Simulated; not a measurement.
What moves the field gradients of Te2W?

Cell of run 1: a COD entry.

Space group Pmn2_1 (No. 31); a = 3.4960, b = 6.2820, c = 14.0700 Å.

| site | Wyckoff | site symmetry | x | y | z |
| --- | --- | --- | --- | --- | --- |
| Te1 | 2a | m.. | 0.5000 | 0.7059 | 0.9035 |
| Te3 | 2a | m.. | 0.0000 | 0.6441 | 0.6551 |
| Te5 | 2a | m.. | 0.5000 | 0.1483 | 0.6107 |
| Te7 | 2a | m.. | 0.0000 | 0.1998 | 0.8600 |
| W9 | 2a | m.. | 0.0000 | 0.4586 | 0.0149 |
| W11 | 2a | m.. | 0.5000 | 0.0995 | 0.0000 |

One atom of each set is listed.

Relaxed positions (PBE, cell held):

Te1 (0.5000, 0.7033, 0.9038)
Te3 (0.0000, 0.6463, 0.6565)
Te5 (0.5000, 0.1506, 0.6109)
Te7 (0.0000, 0.1969, 0.8583)
W9 (0.0000, 0.4539, 0.0152)
W11 (0.5000, 0.0987, 0.9996)

All runs are DFT with the program (plane waves and PAW, scalar-relativistic unless spin–orbit coupling is named, Γ-centred meshes, Fermi–Dirac smearing where given) in this cell.

Run 1: PBE, atoms as given; 420 eV, 12×7×3 k-points, smearing 0.02 eV.
Run 2: PBE, atoms relaxed; 420 eV, 12×7×3 k-points, smearing 0.05 eV.
Run 3: r2SCAN, at the relaxed atoms; 500 eV, 12×7×3 k-points, smearing 0.05 eV.
Run 4: PBE with spin–orbit coupling, at the relaxed atoms; 420 eV, 12×7×3 k-points, smearing 0.05 eV.
Run 5: LDA, at the relaxed atoms; 420 eV, 12×7×3 k-points, smearing 0.05 eV.
Run 6: PBEsol, at the relaxed atoms; 420 eV, 12×7×3 k-points, smearing 0.05 eV.

```csv
run,Te1 V_zz (η),Te5 V_zz (η),W9 V_zz (η),W11 V_zz (η)
1,-21.9 (0.95),-22.4 (0.94),-17.07 (0.82),-17.01 (0.86)
2,-21.5 (0.94),-21.8 (0.94),-16.39 (0.75),-16.81 (0.76)
3,-23.7 (0.87),-23.9 (0.88),-16.62 (0.71),-17.06 (0.72)
4,?,?,?,?
5,-20.6 (0.97),-20.9 (0.97),-16.31 (0.76),-16.74 (0.76)
6,-20.8 (0.97),-21.0 (0.96),-16.28 (0.75),-16.70 (0.76)
```

V_zz in 10²¹ V/m²; 4 of the 6 sets of like atoms are followed.

Question: Estimate the row of run 4.

Answer: Te1: -20.8 (0.79); Te5: -21.1 (0.78); W9: -16.08 (0.74); W11: -16.40 (0.75). It lies nearest to run 6, from whose tensors on these sites it differs by 1.90 at most (largest principal value of the difference, on Te5). Taken one at a time, the functional (between the two that differ most) moves the tensors on these sites by up to 3.11 (largest principal value of the change, on Te1), spin–orbit coupling by 2.27 (Te5), the positions of the atoms (as given or relaxed) by 1.60 (W9). Without a gap such differences can lie within the error of the k-mesh, so this order isn't firm.

In runs 1, 2, 3, 4, 5, 6 there is no gap above 0.1 eV, so the gradients can move by 10 % or more with the k-mesh. In runs 3, 5, 6 the atoms aren't at the calculated equilibrium (largest force 0.35, 0.58, 0.34 eV/Å).

Time and hardware: 6 timed runs behind this (inputs of 12 atoms) needed 45 s to 6 min of wall time each (median 73 s), on 4 threads of Intel Xeon Platinum 8375C (Ice Lake). Launch command: `dft run input.yaml --threads 4 --pin off --max-ram 8192MiB --backend cpu --events-out ev --progress --plain --runs-dir out`. The hosts were shared, and the program was a development build.
